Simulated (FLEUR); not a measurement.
# YSe (Fm-3m) in FLEUR: notebook

One crystal, YSe, is run at these levels: PBE; tasks: single point.

Everything below comes from runs of FLEUR MaX-R8.1 (later development tree). Logs are shortened: lines on timing, memory, paths and dates and some standing lists are left out, and cuts for length are marked.

### Step 1. The crystal as given

The structure is cubic, space group Fm-3m (No. 225). The conventional cell has a = 5.703 Å, b = 5.703 Å, c = 5.703 Å, α = 90.00°, β = 90.00°, γ = 90.00°. Y (site symmetry m-3m) is surrounded by 6 Se at 2.85 Å. Around Se (site symmetry m-3m) lie 6 Y at 2.85 Å.

### Step 2. Single point, PBE

The input, inp.xml:

```xml
<?xml version="1.0" encoding="UTF-8" standalone="no"?>
<fleurInput fleurInputVersion="0.39">
   <comment>
      YSe                                                                                                 
   </comment>
   <calculationSetup>
      <cutoffs Kmax="3.8" Gmax="11.8" GmaxXC="11.8" numbands="0"/>
      <scfLoop itmax="60" minDistance="0.00001" maxIterBroyd="15" imix="Anderson" alpha="0.05" precondParam="0.0" spinf="2.0" sdNocoIR="T"/>
      <coreElectrons ctail="T" frcor="F" kcrel="0" coretail_lmax="0"/>
      <xcFunctional name="pbe" relativisticCorrections="F"/>
      <magnetism jspins="1"/>
      <soc l_soc="F" theta="0.0" phi="0.0" spav="F"/>
      <expertModes spex="0" secvar="F"/>
      <geometryOptimization l_f="T" forcealpha="1.0" forcemix="BFGS" epsdisp="0.0005" epsforce="0.0002"/>
      <ldaU l_linMix="F" mixParam="0.05" spinf="1.0"/>
   </calculationSetup>
   <cell>
      <bzIntegration valenceElectrons="27.0" mode="hist" fermiSmearingEnergy="0.00183747">
         <kPointListSelection listName="default-1"/>
         <!-- k-points included here -->
         <xi:include xmlns:xi="http://www.w3.org/2001/XInclude" href="kpts.xml"> </xi:include>
      </bzIntegration>
      <!-- symmetry operations included here -->
      <xi:include xmlns:xi="http://www.w3.org/2001/XInclude" href="sym.xml"> </xi:include>
      <bulkLattice scale="1.0">
         <bravaisMatrix>
            <row-1>    0.0000000000000000     5.3885540442968995     5.3885540442968995</row-1>
            <row-2>    5.3885540442968995     0.0000000000000000     5.3885540442968995</row-2>
            <row-3>    5.3885540442968995     5.3885540442968995     0.0000000000000000</row-3>
         </bravaisMatrix>
      </bulkLattice>
   </cell>
   <atomSpecies>
      <species name="Yttrium (Y)" element="Y" atomicNumber="39">
         <mtSphere radius="2.62" gridPoints="879" logIncrement="0.014"/>
         <atomicCutoffs lmax="11" lnonsphr="8"/>
         <electronConfig flipSpins="F">
            <coreConfig>(1s1/2) (2s1/2) (2p1/2) (2p3/2) (3s1/2) (3p1/2) (3p3/2) (3d3/2) (3d5/2)</coreConfig>
            <valenceConfig>(4s1/2) (4p1/2) (4p3/2) (5s1/2) (4d3/2) (4d5/2)</valenceConfig>
            <stateOccupation state="(4d3/2)" spinUp="0.200000" spinDown="0.200000"/>
            <stateOccupation state="(4d5/2)" spinUp="0.300000" spinDown="0.300000"/>
         </electronConfig>
         <energyParameters s="5" p="5" d="4" f="4"/>
         <lo type="SCLO" l="0" n="4" eDeriv="0"/>
         <lo type="SCLO" l="1" n="4" eDeriv="0"/>
         <lo type="SCLO" l="1" n="4" eDeriv="1"/>
         <lo type="SCLO" l="2" n="4" eDeriv="2"/>
         <lo type="SCLO" l="3" n="4" eDeriv="2"/>
      </species>
      <species name="Selenium (Se)" element="Se" atomicNumber="34">
         <mtSphere radius="2.22" gridPoints="757" logIncrement="0.016"/>
         <atomicCutoffs lmax="9" lnonsphr="7"/>
         <electronConfig flipSpins="F">
            <coreConfig>(1s1/2) (2s1/2) (2p1/2) (2p3/2) (3s1/2) (3p1/2) (3p3/2)</coreConfig>
            <valenceConfig>(3d3/2) (3d5/2) (4s1/2) (4p1/2) (4p3/2)</valenceConfig>
            <stateOccupation state="(4p1/2)" spinUp="0.666667" spinDown="0.666667"/>
            <stateOccupation state="(4p3/2)" spinUp="1.333333" spinDown="1.333333"/>
         </electronConfig>
         <energyParameters s="4" p="4" d="4" f="4"/>
         <lo type="SCLO" l="2" n="3" eDeriv="0"/>
         <lo type="SCLO" l="0" n="4" eDeriv="2"/>
         <lo type="SCLO" l="1" n="4" eDeriv="2"/>
         <lo type="SCLO" l="3" n="4" eDeriv="2"/>
      </species>
   </atomSpecies>
   <atomGroups>
      <atomGroup species="Yttrium (Y)">
         <relPos label="                   1">1.000/2.000 1.000/2.000 1.000/2.000</relPos>
         <force calculate="T" relaxXYZ="TTT"/>
      </atomGroup>
      <atomGroup species="Selenium (Se)">
         <relPos label="                   2">.0000000000 .0000000000 .0000000000</relPos>
         <force calculate="T" relaxXYZ="TTT"/>
      </atomGroup>
   </atomGroups>
   <output dos="F" band="F" slice="F">
      <checks vchk="F" cdinf="F"/>
      <bandDOS minEnergy="-.5*Htr" maxEnergy="0.5*Htr" sigma="0.015" storeEVData="T"/>
      <vacuumDOS vacdos="F" integ="F" star="F" nstars="0" locx1="0.0" locy1="0.0" locx2="0.0" locy2="0.0" nstm="0" tworkf="0.0"/>
      <unfoldingBand unfoldBand="F" supercellX="1" supercellY="1" supercellZ="1"/>
      <plotting iplot="0" polar="F">
         <plot TwoD="T" vec1="  1.0  0.0  0.0" vec2="  0.0  1.0  0.0" vec3="  0.0  0.0  1.0" zero="  0.0  0.0  0.0" file="plot"/>
      </plotting>
      <chargeDensitySlicing numkpt="0" minEigenval="0.0" maxEigenval="0.0" nnne="0" pallst="F"/>
      <specialOutput eonly="F"/>
      <moessbauerParams electricFieldGradient="T" isomerShift="T" coreHyperfine="T" valenceHyperfine="T"/>
      <magneticCircularDichroism mcd="F" energyLo="-10.0" energyUp="0.0"/>
   </output>
  <!-- We include the file relax.xml here to enable relaxations (see documentation) -->
  <xi:include xmlns:xi="http://www.w3.org/2001/XInclude" href="relax.xml"> <xi:fallback/> </xi:include>
</fleurInput>
```

The input, crystal.txt:

```
YSe
&input cartesian=F /
0.0000000000  2.8515000000  2.8515000000
2.8515000000  0.0000000000  2.8515000000
2.8515000000  2.8515000000  0.0000000000
1.8897261246
1.0 1.0 1.0

2
39 0.5000000000  0.5000000000  0.5000000000
34 0.0000000000  0.0000000000  0.0000000000

&kpt div1=8 div2=8 div3=8 gamma=T /
```

Potentials or basis: all-electron, FLAPW.

Run with:

```sh
inpgen -f crystal.txt -profile fastHighL
# inp.xml edited to the form shown
fleur_MPI
```

The program printed:

```text
Welcome to FLEUR        (www.flapw.de)
      MaX-Release 8.1          (www.max-centre.eu)

 ========== k-point set info ==========
 Selected k-point list: default-1
 k-point list type: mesh
 8 x 8 x 8
 Number of k points: 29

 ------------Calculation Setup---------------------------
 Number of MPI-tasks      :            1
 Number of PE/node        :            1
 Number of OMP-threads    :            1
 Most efficient MPI parallelization for:
           1          29
 Additional eigenvalue parallelization possible
 Number of basis functions:          373
 Approximate size of matrices (H+S) per k-point:         0.002 GB
 --------------------------------------------------------
 Iteration:     1   Distance:       3.77944459 me/bohr^3
 Iteration:     2   Distance:       3.46527946 me/bohr^3
 Iteration:     3   Distance:       1.79856904 me/bohr^3
 Iteration:     4   Distance:       0.83061798 me/bohr^3
 Iteration:     5   Distance:       0.68339297 me/bohr^3
 Iteration:     6   Distance:       0.09162067 me/bohr^3
 Iteration:     7   Distance:       0.07523767 me/bohr^3
 Iteration:     8   Distance:       0.02251311 me/bohr^3
 Iteration:     9   Distance:       0.00557108 me/bohr^3
 Iteration:    10   Distance:       0.00417080 me/bohr^3
 Iteration:    11   Distance:       0.00067052 me/bohr^3
 Iteration:    12   Distance:       0.00026740 me/bohr^3
 Iteration:    13   Distance:       0.00012604 me/bohr^3
 Iteration:    14   Distance:       0.00000604 me/bohr^3

 ********************************************************************
 Run finished successfully
 Stop message:
   Structural relaxation: Done
 ********************************************************************
```

out.xml (last iteration):

```text
<iteration numberForCurrentRun="   15" overallNumber="   15">
         <energyParameters units="Htr">
            <atomicEP atomType="1" spin="1" branch="5s" branchLowest="-1.17" branchHighest="2.29" value="0.2573707016"/>
            <atomicEP atomType="1" spin="1" branch="5p" branchLowest="-0.37" branchHighest="2.91" value="0.3666423263"/>
            <atomicEP atomType="1" spin="1" branch="4d" branchLowest="-5.01" branchHighest="0.88" value="0.3675340482"/>
            <atomicEP atomType="1" spin="1" branch="4f" branchLowest="-9.99" branchHighest="2.14" value="0.6065761419"/>
            <loAtomicEP atomType="1" spin="1" branch="4s" branchLowest="-13.01" branchHighest="-1.17" value="-1.2278202309"/>
            <loAtomicEP atomType="1" spin="1" branch="4p" branchLowest="-9.99" branchHighest="-0.37" value="-0.4963746834"/>
            <loAtomicEP atomType="1" spin="1" branch="4p" branchLowest="-9.99" branchHighest="-0.37" value="-0.4963746834"/>
            <loAtomicEP atomType="1" spin="1" branch="4d" branchLowest="-5.01" branchHighest="0.88" value="0.3668805968"/>
            <loAtomicEP atomType="1" spin="1" branch="4f" branchLowest="-9.99" branchHighest="2.14" value="0.6065777545"/>
            <atomicEP atomType="2" spin="1" branch="4s" branchLowest="-7.32" branchHighest="0.52" value="-0.1944342120"/>
            <atomicEP atomType="2" spin="1" branch="4p" branchLowest="-5.09" branchHighest="1.23" value="0.1209805553"/>
            <atomicEP atomType="2" spin="1" branch="4d" branchLowest="-1.42" branchHighest="2.47" value="0.3674828120"/>
            <atomicEP atomType="2" spin="1" branch="4f" branchLowest="-9.99" branchHighest="3.40" value="0.5319186611"/>
            <loAtomicEP atomType="2" spin="1" branch="3d" branchLowest="-9.99" branchHighest="-1.42" value="-1.4228304110"/>
            <loAtomicEP atomType="2" spin="1" branch="4s" branchLowest="-7.32" branchHighest="0.52" value="-0.1944342120"/>
            <loAtomicEP atomType="2" spin="1" branch="4p" branchLowest="-5.09" branchHighest="1.23" value="0.1184886499"/>
            <loAtomicEP atomType="2" spin="1" branch="4f" branchLowest="-9.99" branchHighest="3.40" value="0.5319205895"/>
         </energyParameters>
         <eigenvalues>
            <eigenvaluesAt spin="1" ikpt="1" k_x="0.00000000" k_y="0.00000000" k_z="0.00000000">
                      -1.4249712298       -1.4249712298       -1.4245001599       -1.4245001599       -1.4245001599
                      -1.2284004197       -0.4923646242       -0.4923646242       -0.4923646242       -0.1854877049
                       0.2629759659        0.2629759659        0.2629759659        0.3662467012        0.3662467012
                       0.3662467012        0.3953057924        0.3953057924        0.4057155794        0.6015899277
                       0.8212713592
            </eigenvaluesAt>
            <eigenvaluesAt spin="1" ikpt="2" k_x="0.00000000" k_y="0.00000000" k_z="0.12500000">
                      -1.4249973899       -1.4249973899       -1.4245447452       -1.4245216636       -1.4245216636
                      -1.2283061222       -0.4940969078       -0.4924614853       -0.4924614853       -0.1801028275
                       0.2289619987        0.2465065233        0.2465065233        0.3719057942        0.3766224192
                       0.3766224192        0.4213081748        0.4213081748        0.4404629776        0.6242236190
                       0.7603386044
            </eigenvaluesAt>
            <eigenvaluesAt spin="1" ikpt="3" k_x="0.00000000" k_y="0.00000000" k_z="0.25000000">
                      -1.4250033716       -1.4250033716       -1.4245473889       -1.4245315890       -1.4245315890
                      -1.2280781024       -0.4981438651       -0.4926942856       -0.4926942856       -0.1664833091
                       0.1755988875        0.2194748280        0.2194748280        0.3822646318        0.4022808965
                       0.4022808965        0.4794424526        0.4794424526        0.5003735923        0.6462155540
                       0.7069426691
            </eigenvaluesAt>
            <eigenvaluesAt spin="1" ikpt="4" k_x="0.00000000" k_y="0.00000000" k_z="0.37500000">
                      -1.4249932751       -1.4249932751       -1.4245310693       -1.4245209829       -1.4245209829
                      -1.2278495905       -0.5020186839       -0.4929251346       -0.4929251346       -0.1516459860
[... 32 lines left out ...]
            <state n="3" l="0" j="0.5" energy="-7.3159396156" weight="1.0000000000"/>
            <state n="3" l="1" j="0.5" energy="-5.2383232919" weight="1.0000000000"/>
            <state n="3" l="1" j="1.5" energy="-5.0226462127" weight="2.0000000000"/>
         </coreStates>
         <allElectronCharges>
            <spinDependentCharge spin="1" total="73.0000000" interstitial="3.9875112" mtSpheres="69.0124888"/>
            <totalCharge value="72.9999999938"/>
         </allElectronCharges>
         <moessbauerParams unitsHFF="kG" unitsIS="e/bohr^3" unitsEFG="Htr/bohr^2">
            <coreIsomerShift atomType="1" isTotal="67983.01149">
               <shell n="1" l="0" isomerShift="60305.93861"/>
               <shell n="2" l="0" isomerShift="6465.72275"/>
               <shell n="2" l="1" isomerShift="88.66347"/>
               <shell n="3" l="0" isomerShift="1106.88896"/>
               <shell n="3" l="1" isomerShift="15.79770"/>
               <shell n="3" l="2" isomerShift="0.00000"/>
            </coreIsomerShift>
            <coreIsomerShift atomType="2" isTotal="39978.01927">
               <shell n="1" l="0" isomerShift="35696.10661"/>
               <shell n="2" l="0" isomerShift="3660.58696"/>
               <shell n="2" l="1" isomerShift="36.86528"/>
               <shell n="3" l="0" isomerShift="578.58108"/>
               <shell n="3" l="1" isomerShift="5.87934"/>
            </coreIsomerShift>
            <isomerShift atomType="1" nucleusRadius="0.0001054" averageDensity="68152.89536"/>
            <isomerShift atomType="2" nucleusRadius="0.0001013" averageDensity="40031.11014"/>
            <electricFieldGradient atomType="1" VXX="0.00000" VYY="0.00000" VZZ="0.00000" asymParam="0.00000">
            </electricFieldGradient>
            <electricFieldGradient atomType="2" VXX="0.00000" VYY="0.00000" VZZ="0.00000" asymParam="0.00000">
            </electricFieldGradient>
         </moessbauerParams>
         <totalEnergy                                    value="    -5816.0815741709" units="Htr">
            <sumOfEigenvalues                            value="    -3400.3484336909">
               <coreElectrons value="-3381.8472469864"/>
               <valenceElectrons value="-18.5011867045"/>
            </sumOfEigenvalues>
            <densityCoulombPotentialIntegral value="-9124.2585363552"/>
            <densityEffectivePotentialIntegral value="-9381.9448350864"/>
            <chargeDenXCDenIntegral value="-197.8918389575"/>
            <FockExchangeEnergyValence value="0.0000000000"/>
            <FockExchangeEnergyCore value="0.0000000000"/>
            <atomTypeDependentContributions atomType="1">
               <electronNucleiInteractionDifferentMTs value="4074.8553438258"/>
               <MadelungTerm value="-20.0489156805"/>
            </atomTypeDependentContributions>
            <atomTypeDependentContributions atomType="2">
               <electronNucleiInteractionDifferentMTs value="2924.1404456045"/>
               <MadelungTerm value="-18.6121633204"/>
            </atomTypeDependentContributions>
            <tkbTimesEntropy value="0.0004248347"/>
            <freeEnergy value="-5816.0819990056"/>
            <extrapolationTo0K value="-5816.0817865882"/>
         </totalEnergy>
         <totalForcesOnRepresentativeAtoms units="Htr/bohr">
            <forceTotal atomType="1" x="5.388554" y="5.388554" z="5.388554" F_x="0.00000000" F_y="0.00000000" F_z="0.00000000"/>
            <forceTotal atomType="2" x="0.000000" y="0.000000" z="0.000000" F_x="0.00000000" F_y="0.00000000" F_z="0.00000000"/>
         </totalForcesOnRepresentativeAtoms>
      </iteration>
```

Run time: 37 s. Hardware: 1 thread of Arm Neoverse V2, shared host; peak memory 0.07 GiB.

Results:

- Free energy: -158263.6537 eV
- Band gap on the k mesh: none (metal or under the smearing width)
- Valence electrons inside the program's atomic spheres: Y 8.92; Se 14.10 (radii Y 2.62, Se 2.22 bohr)

Core levels (eV from the Fermi level):
```tsv
atom	levels
1 Y	1s1/2 -16855.9, 2s1/2 -2305.7, 2p1/2 -2104.2, 2p3/2 -2027.5, 3s1/2 -364.3, 3p1/2 -290.2, 3p3/2 -278.2, 3d3/2 -147.9, 3d5/2 -145.8
2 Se	1s1/2 -12496.7, 2s1/2 -1602.2, 2p1/2 -1436.8, 2p3/2 -1395.1, 3s1/2 -209.3, 3p1/2 -152.7, 3p3/2 -146.9
```

### Step 3. Single point, PBE (atoms moved at random, drawn with an rms of 0.05 Å)

Edit inp.xml of step 2 so:

```diff
@@ -34,3 +34,3 @@
       <species name="Yttrium (Y)" element="Y" atomicNumber="39">
-         <mtSphere radius="2.62" gridPoints="879" logIncrement="0.014"/>
+         <mtSphere radius="2.62" gridPoints="877" logIncrement="0.015"/>
          <atomicCutoffs lmax="11" lnonsphr="8"/>
@@ -50,3 +50,3 @@
       <species name="Selenium (Se)" element="Se" atomicNumber="34">
-         <mtSphere radius="2.22" gridPoints="757" logIncrement="0.016"/>
+         <mtSphere radius="2.22" gridPoints="745" logIncrement="0.017"/>
          <atomicCutoffs lmax="9" lnonsphr="7"/>
@@ -67,3 +67,3 @@
       <atomGroup species="Yttrium (Y)">
-         <relPos label="                   1">1.000/2.000 1.000/2.000 1.000/2.000</relPos>
+         <relPos label="                   1">-.4950070000 -.4974100000 -.4982440000</relPos>
          <force calculate="T" relaxXYZ="TTT"/>
@@ -71,3 +71,3 @@
       <atomGroup species="Selenium (Se)">
-         <relPos label="                   2">.0000000000 .0000000000 .0000000000</relPos>
+         <relPos label="                   2">-.0046950000 .0168360000 .0052120000</relPos>
          <force calculate="T" relaxXYZ="TTT"/>
```

Edit crystal.txt of step 2 so:

```diff
@@ -9,4 +9,4 @@
 2
-39 0.5000000000  0.5000000000  0.5000000000
-34 0.0000000000  0.0000000000  0.0000000000
+39 0.5049930000  0.5025900000  0.5017560000
+34 -0.0046950000  0.0168360000  0.0052120000
```

Potentials or basis: all-electron, FLAPW.

Run with:

```sh
inpgen -f crystal.txt -profile fastHighL
# inp.xml edited to the form shown
fleur_MPI
```

Wall time 18 min (1 thread of Arm Neoverse V2, shared host); peak memory 0.23 GiB.

Results (log left out):

* Free energy: -158263.6430 eV
* Largest force: 0.389 eV/Å
* Band gap on the k mesh: none (metal or under the smearing width)
* Valence electrons inside the program's atomic spheres: Y 8.92; Se 14.10 (radii Y 2.62, Se 2.22 bohr)

Forces on the atoms (eV/Å):
```
Y    0.357 -0.124  0.091
Se  -0.357  0.124 -0.091
```

Levels at points of the mesh, in eV from the Fermi level:
```csv
k point,band 12,band 13,band 14,band 15,band 16,band 17
"(0.00, 0.00, 0.00)",-3.03,-3.03,-0.21,-0.20,-0.19,0.59
"(0.00, 0.00, 0.50)",-4.92,-4.91,1.74,2.34,2.34,2.42
"(0.00, 0.50, 0.00)",-4.92,-4.92,1.75,2.34,2.34,2.44
"(0.00, 0.50, 0.50)",-3.90,-3.89,-2.17,1.70,2.61,3.24
"(0.50, 0.00, 0.00)",-4.92,-4.91,1.74,2.33,2.34,2.43
"(0.50, 0.00, 0.50)",-3.91,-3.90,-2.15,1.70,2.61,3.24
"(0.50, 0.50, 0.00)",-3.92,-3.90,-2.15,1.70,2.61,3.24
"(0.50, 0.50, 0.50)",-4.92,-4.91,1.74,2.33,2.34,2.43
```

Core levels (eV from the Fermi level):
| atom | levels |
| --- | --- |
| 1 Y | 1s1/2 -16855.9, 2s1/2 -2305.7, 2p1/2 -2104.2, 2p3/2 -2027.5, 3s1/2 -364.3, 3p1/2 -290.2, 3p3/2 -278.2, 3d3/2 -147.9, 3d5/2 -145.8 |
| 2 Se | 1s1/2 -12496.7, 2s1/2 -1602.2, 2p1/2 -1436.8, 2p3/2 -1395.1, 3s1/2 -209.3, 3p1/2 -152.7, 3p3/2 -146.9 |
